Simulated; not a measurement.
## Migration of Cu in SnO2

These are results of DFT PBE, scalar-relativistic, plane waves, PAW, not measurements. Run with 420 eV cutoff, 3×3×3 k-mesh, Gaussian smearing of 0.02 eV, no spin polarisation.

In a supercell of 12 host sites with charge +1, interstitial Cu hops to an equivalent place, moving 0.73 Å between the relaxed ends. Climbing-image nudged elastic band at fixed cell with images 0 (start) to 4 (end), the path measured over all atoms, converged to 0.05 eV/Å; the order of the saddle wasn't checked, and the small cell leaves errors of about a tenth of an eV.

Start:

```xyz
13
Lattice="0.0000 4.8272 -3.2382 0.0000 -4.8272 -3.2382 -4.8272 0.0000 3.2382" Properties=species:S:1:pos:R:3 pbc="T T T"
Sn   -2.6180   -2.4554   -1.5731
Sn   -2.2093    2.4351   -1.5731
Sn    0.0361   -0.1376   -0.0257
Sn   -0.0361    0.1172   -3.2639
O    -4.0232   -0.9934   -1.5610
O    -3.7585   -0.8533    1.5471
O    -1.0688    0.8329   -4.9292
O    -0.8040    0.9731   -1.5610
O    -3.3688    1.5396   -0.0542
O    -3.2900   -3.4611    0.0900
O    -1.5372   -1.3864   -3.1481
O    -1.4584   -1.5599   -0.0543
Cu   -4.8273    2.4034   -2.0618
```

Atom 13 jumps to (-4.817, 2.414, -2.795) Å.

Give the energy along the band and the structure at its top.

| image | path (Å) | E − E(0) (eV) | Cu x (Å) | Cu y (Å) | Cu z (Å) | force on Cu (eV/Å) |
| --- | --- | --- | --- | --- | --- | --- |
| 0 | 0.00 | 0.000 | -4.827 | 2.403 | -2.062 | 0.00 |
| 1 | 0.18 | 0.010 | -4.825 | 2.406 | -2.239 | 0.10 |
| 2 | 0.37 | 0.025 | -4.822 | 2.408 | -2.429 | 0.00 |
| 3 | 0.55 | 0.010 | -4.820 | 2.411 | -2.618 | 0.10 |
| 4 | 0.74 | 0.000 | -4.817 | 2.414 | -2.795 | 0.00 |

Barrier 0.02 eV. Image 2:
```xyz
13
Lattice="0.0000 4.8272 -3.2382 0.0000 -4.8272 -3.2382 -4.8272 0.0000 3.2382" Properties=species:S:1:pos:R:3 pbc="T T T"
Sn   -2.5774   -2.4543   -1.5857
Sn   -2.2397    2.4441   -1.5857
Sn    0.0406   -0.1739   -0.0334
Sn   -0.0305    0.1637   -3.2716
O    -3.9927   -0.9782   -1.5548
O    -3.7636   -0.8561    1.5447
O    -1.0535    0.8459   -4.9316
O    -0.8243    0.9680   -1.5548
O    -3.3816    1.5791   -0.0643
O    -3.2596   -3.4772    0.0744
O    -1.5575   -1.3602   -3.1638
O    -1.4354   -1.5893   -0.0643
Cu   -4.8221    2.4085   -2.4286
```

Cost: 1 run of about 4.2 core-minutes, on Arm Neoverse V1 (shared hosts).